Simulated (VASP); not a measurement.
A run of VASP 6.6.1 is set up as follows.

Contents of INCAR:

```
SYSTEM = BaSn3
PREC = Accurate
ENCUT = 600
EDIFF = 1E-6
ISMEAR = 1
SIGMA = 0.1
LREAL = .False.
LASPH = .True.
NELM = 80
ALGO = Normal
ISIF = 3
LWAVE = .False.
LCHARG = .False.
GGA = PE
IVDW = 12
IBRION = 2
NSW = 90
EDIFFG = -0.01
KPAR = 2
```

KPOINTS

```
Automatic mesh
0
Gamma
  6 6 7
  0 0 0
```

The input POSCAR:

```
BaSn3
1.0
    7.2279000000      0.0000000000      0.0000000000
   -3.6139500000      6.2595450160      0.0000000000
    0.0000000000      0.0000000000      5.4690000000
Ba Sn
2 6
Direct
    0.3333333333      0.6666666667      0.2500000000
    0.6666666667      0.3333333333      0.7500000000
    0.7186100000      0.8593050000      0.7500000000
    0.8593050000      0.7186100000      0.2500000000
    0.1406950000      0.8593050000      0.7500000000
    0.2813900000      0.1406950000      0.2500000000
    0.1406950000      0.2813900000      0.7500000000
    0.8593050000      0.1406950000      0.2500000000
```

Potentials or basis: VASP PAW PBE potentials, release 64 (Ba_sv, Sn_d).

Command:

```bash
$ cat potpaw_PBE.64/Ba_sv/POTCAR potpaw_PBE.64/Sn_d/POTCAR > POTCAR
$ mpirun -np 2 vasp_std > vasp.out
```

Q: Estimate the dispersion energy per atom.

A: -0.354 eV.

Q: What does it give for the band gap on the k mesh?

A: None (metal or under the smearing width).

Step by step:
```csv
step,energy change (eV),largest force (eV/Å),pressure (GPa),volume (Å³)
1,0.0000,0.2558,0.58,247.44
2,-0.0191,0.0668,-0.36,251.49
3,-0.0191,0.0732,-0.33,251.35
4,-0.0250,0.0457,-0.17,249.76
5,-0.0266,0.0187,-0.02,248.53
6,-0.0266,0.0209,-0.03,248.58
7,-0.0270,0.0186,0.01,248.28
8,-0.0271,0.0170,0.04,248.02
9,-0.0272,0.0009,-0.04,248.27
```

Caveat: pairwise dispersion overbinds metals, which lowers pressure and volume. Zero-point motion and thermal expansion aren't in these numbers.

Time and hardware: the PBE+D3(BJ) cell relaxation behind this (8 atoms in its input) needed 21 min of wall time on 2 MPI ranks of Intel Xeon Platinum 8488C (Sapphire Rapids). The host was shared with other jobs.
